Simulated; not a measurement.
Ta2Se:

```
Ta Se
1.0
     3.37500    0.00000    0.00000
     0.00000    3.37500    0.00000
     0.00000    0.00000    9.83200
Ta Se
4 2
Direct
  0.00000 0.50000 0.92240
  0.50000 0.00000 0.07760
  0.00000 0.50000 0.24470
  0.50000 0.00000 0.75530
  0.00000 0.50000 0.63350
  0.50000 0.00000 0.36650
```

Base run:

| Quantity | Value |
| --- | --- |
| Program | unnamed code |
| Functional | PBEsol |
| Potentials or basis | built-in PAW |
| Cutoff | 420 eV |
| Density cutoff | 1680 eV |
| k mesh | 8 × 8 × 3 |
| Occupations | fermi-dirac, width 0.05 eV |
| Spin | no spin polarisation |
| Hubbard terms | Ta d U = 4 eV |

Its results: band gap on the k mesh none (metal or under the smearing width); pressure 0.3 GPa; largest force 0.274 eV/Å.

Problem. The run is repeated on the same cell with these changes: functional from PBEsol to r2SCAN; cutoff from 420 eV to 500 eV; density cutoff from 1680 eV to 2000 eV. What comes out?

Solution. Band gap on the k mesh none (metal or under the smearing width); pressure 4.6 GPa; largest force 0.601 eV/Å.

Caveats: U without spin polarisation on a metal has little footing; the PAW data sets come from PBE, with cores solved anew for the run's functional, which leaves a small shift of forces and pressure.

Not every run made on this cell is shown here.

Wall time of the runs with 6 atoms in the input: PBEsol+U band structure, 57 s on 2 threads of Intel Xeon at 2.5 GHz (Skylake/Cascade Lake); r2SCAN+U band structure, 69 s on 2 threads of Arm Neoverse V1. The times give a sense of scale, and aren't a controlled comparison. The hosts were shared, so the times are rough. The program was a development build.
